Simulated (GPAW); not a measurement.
Wanted: an ASE script for a GPAW 26.7.0 run.

```yaml
Task: equation of state
Functional: LDA
Potentials_or_basis: the program's PAW data sets (release 1.2.1) made for this functional
Cutoff: 800 eV
Basis: pw
k_mesh: 8 × 8 × 8
Occupations: fermi-dirac, width 0.05 eV
Spin: no spin polarisation
Maxiter: 150
Eos_scales: "[0.94, 0.96, 0.98, 1.0, 1.02, 1.04, 1.06]"
```

CaF2 (Fluorite):

```xyz
3
Lattice="0.0000 2.7310 2.7310 2.7310 0.0000 2.7310 2.7310 2.7310 0.0000" Properties=species:S:1:pos:R:3 pbc="T T T"
Ca    0.0000    0.0000    0.0000
F     4.0965    4.0965    4.0965
F     1.3655    1.3655    1.3655
```

The input as run:

run.py

```python
from ase import Atoms
from ase.eos import EquationOfState
from ase.io import Trajectory
from ase.units import GPa
from gpaw import GPAW, PW

atoms = Atoms(['Ca', 'F', 'F'],
              cell=[[0.0, 2.731, 2.731],
                    [2.731, 0.0, 2.731],
                    [2.731, 2.731, 0.0]],
              scaled_positions=[[0.0, 0.0, 0.0],
                                [0.75, 0.75, 0.75],
                                [0.25, 0.25, 0.25]],
              pbc=True)

traj = Trajectory('eos.traj', 'w')
volumes, energies = [], []
for x in [0.94, 0.96, 0.98, 1.0, 1.02, 1.04, 1.06]:
    a = atoms.copy()
    a.set_cell(atoms.cell * x**(1 / 3), scale_atoms=True)
    calc = GPAW(mode=PW(800),
                xc='LDA',
                kpts={'size': (8, 8, 8), 'gamma': True},
                occupations={'name': 'fermi-dirac', 'width': 0.05},
                nbands=22,
                convergence={'density': 1e-05, 'energy': 1e-05},
                maxiter=150,
                txt=f'eos-{x:.2f}.txt')
    a.calc = calc
    energies.append(a.get_potential_energy(force_consistent=True))
    volumes.append(a.get_volume())
    p = -a.get_stress()[:3].mean() / GPa
    calc.write(f'eos-{x:.2f}.gpw')
    traj.write(a)
    print(f'{x:.2f} {volumes[-1]:10.4f} A^3 {energies[-1]:14.6f} eV {p:9.3f} GPa', flush=True)

v0, e0, B = EquationOfState(volumes, energies, eos='birchmurnaghan').fit()
print(f'V0 = {v0:.4f} A^3, E0 = {e0:.6f} eV, B0 = {B / GPa:.2f} GPa')
```

Potentials or basis: the program's PAW data sets (release 1.2.1) made for this functional, pw.

The run is started by

```console
$ OMP_NUM_THREADS=1 python run.py
```

Results of the run:

```json
{"Equilibrium volume": "12.69 Å³/atom (rough: see the caveat)", "Bulk modulus": "103 GPa (rough)"}
```

Caveat: the minimum lies near or beyond the end of the volumes run.

Run time: 2.9 min on 1 thread of Arm Neoverse V1, with other jobs on the host, peak memory 0.19 GiB.
